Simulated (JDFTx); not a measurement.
TiRu: equation of state with PBE

The system is TiRu.

```
CELL_PARAMETERS angstrom
3.06700 0.00000 0.00000
0.00000 3.06700 0.00000
0.00000 0.00000 3.06700
ATOMIC_POSITIONS crystal
Ru 0.00000 0.00000 0.00000
Ti 0.50000 0.50000 0.50000
```

```json
{
 "Program": "JDFTx 1.7.0 (patched build)",
 "Task": "equation of state",
 "Functional": "PBE",
 "Potentials or basis": "PseudoDojo-SR-PBE-0.5-standard",
 "Cutoff": "1143 eV",
 "Density cutoff": "9143 eV",
 "k mesh": "9 × 9 × 9",
 "Occupations": "fermi-dirac, width 0.05 eV",
 "Spin": "no spin polarisation"
}
```

```yaml
Equilibrium_volume: 14.65 Å³/atom
Bulk_modulus: 215 GPa
Pressure_derivative_of_the_bulk_modulus: 4.3
```

Energy against volume, from the lowest point:
| volume (Å³/atom) | energy (meV/atom) |
| --- | --- |
| 13.559 | 62.58 |
| 13.848 | 32.56 |
| 14.136 | 12.79 |
| 14.425 | 2.24 |
| 14.713 | 0.00 |
| 15.002 | 5.24 |
| 15.290 | 17.20 |

PBE usually gives volumes a little too large and moduli too small. Zero-point motion and thermal expansion aren't in these numbers.
